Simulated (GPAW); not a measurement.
The system is Cu.

```
CELL_PARAMETERS angstrom
2.53076 0.00000 0.00000
-1.26538 2.19171 0.00000
0.00000 0.00000 8.26182
ATOMIC_POSITIONS crystal
Cu 0.66667 0.33333 0.75000
Cu 0.00000 0.00000 0.50000
Cu 0.33333 0.66667 0.25000
Cu 0.00000 0.00000 0.00000
```

This isn't the form of Cu at room conditions, which is fcc.

| Property | Result |
| --- | --- |
| Program | GPAW 26.7.0 |
| Task | relaxation of cell and atoms |
| Functional | PBEsol |
| Dispersion | D3(BJ)+ATM |
| Potentials or basis | PAW data sets generated in the run's folder for this functional |
| Cutoff | 600 eV |
| Basis | pw |
| k mesh | 8 × 8 × 2 |
| Occupations | fermi-dirac, width 0.05 eV |
| Spin | no spin polarisation |

At the start: pressure -5.1 GPa; volume 11.46 Å³/atom.

Problem. How do energy, volume and symmetry change on relaxing?

Solution. Over 8 steps the energy falls by 7.3 meV/atom and the volume is 11.13 Å³/atom (-2.9 %); space group P6_3/mmc (No. 194, to 0.05 Å).

Step by step:
```
step  energy change (eV)  largest force (eV/Å)  pressure (GPa)  volume (Å³)
   1              0.0000                0.0000           -5.08        45.83
   2             -0.0054                0.0000           -4.48        45.65
   3             -0.0232                0.0000            0.52        44.33
   4             -0.0236                0.0000            0.29        44.38
   5             -0.0251                0.0000           -0.30        44.53
   6             -0.0271                0.0000           -0.64        44.61
   7             -0.0289                0.0000           -0.50        44.58
   8             -0.0294                0.0000           -0.17        44.50
```

Final structure:
```xyz
4
Lattice="2.5269 0.0000 0.0000 -1.2634 2.1883 0.0000 0.0000 0.0000 8.0480" Properties=species:S:1:pos:R:3 pbc="T T T"
Cu    1.2634    0.7294    6.0360
Cu    0.0000    0.0000    4.0240
Cu    0.0000    1.4589    2.0120
Cu    0.0000    0.0000    0.0000
```

Caveat: the k mesh is coarse (spacing up to 0.38 Å⁻¹), so the values aren't converged; with this Cu data set, volumes or pressures lay over 1.5 % or 2 GPa off other programs in two to four cells of ten; the real-space grid changes only in steps as the cell moves; pairwise dispersion overbinds metals, which lowers pressure and volume.

The GPAW run behind this (4 atoms in its input) took 2.8 min of wall time on one thread of Intel Xeon Platinum 8488C (Sapphire Rapids). The host was shared, so the time is rough.
